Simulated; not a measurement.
Set up this calculation, as the native input.

- Task: single point
- Functional: HSE06 form with a typed share of exact exchange
- Potentials or basis: built-in PAW
- Cutoff: 420 eV (not typed: the program's choice for these potentials)
- k mesh: 5 × 5 × 5
- Occupations: fermi-dirac, width 0.05 eV
- Spin: collinear spin, ferromagnetic start
- Starting moments: [4.0, 0.0, 0.0] μB
- Screening (1/Å): 0.4
- Share of exact exchange: 0.25

Crystal: MnCl2 (Scacchite).

```
CELL_PARAMETERS angstrom
1.84300 1.06406 5.82333
-1.84300 1.06406 5.82333
0.00000 -2.12811 5.82333
ATOMIC_POSITIONS crystal
Mn 0.00000 0.00000 0.00000
Cl 0.75000 0.75000 0.75000
Cl 0.25000 0.25000 0.25000
```

These files were run (other wordings do the same):

input

```
crystal:
  lattice:
    - [1.843, 1.0640565461, 5.8233333333]
    - [-1.843, 1.0640565461, 5.8233333333]
    - [0.0, -2.1281130922, 5.8233333333]
  atoms:
    - { symbol: Mn, position: [0.0, 0.0, 0.0], spin: 4.0 }
    - { symbol: Cl, position: [0.75, 0.75, 0.75] }
    - { symbol: Cl, position: [0.25, 0.25, 0.25] }
hamiltonian:
  xc: { exchange: pbe, correlation: pbe, exx: { coeff: 0.25, omega: 0.4 } }
  pseudopotentials: { kind: paw }
magnetization:
  spin_polarized: true
kpoints:
  mp_grid: { grid: [5, 5, 5] }
scf:
  occupations: { method: fermi_dirac, width: 0.05 }
output:
  forces: true
  stress: true
  eigenvalues: true
  write_density: true
  write_potential: true
  elf: true
  volumetric_format: npy
```

Results of the run:

```json
{
 "Pressure": "-0.6 GPa",
 "Largest force": "0.556 eV/Å",
 "Band gap on the k mesh": "4.08 eV, indirect (least direct gap 4.16 eV)",
 "Net moment": "5.00 μB per cell",
 "Absolute moment": "5.00 μB per cell",
 "Site moments": "Mn +4.53; Cl +0.08 μB"
}
```

Caveat: the magnetic or orbital state may not be the lowest; odd divisions of the mesh miss points on the zone boundary, where band edges often lie, so the gap on the mesh can be too wide; the cell's inner coordinates are idealised or old, which leaves forces on the atoms; a cell with one magnetic atom can't hold antiferromagnetic order, which such compounds often take; the PAW data sets come from PBE, with cores solved anew for the run's functional, which leaves a small shift of forces and pressure; the thresholds are loose for stress.

Run time: 43 s on 1 × NVIDIA H100 80GB HBM3 with 2 threads of AMD EPYC 7R13 Processor (Zen 3), with other jobs on the host, peak memory 2.6 GiB.
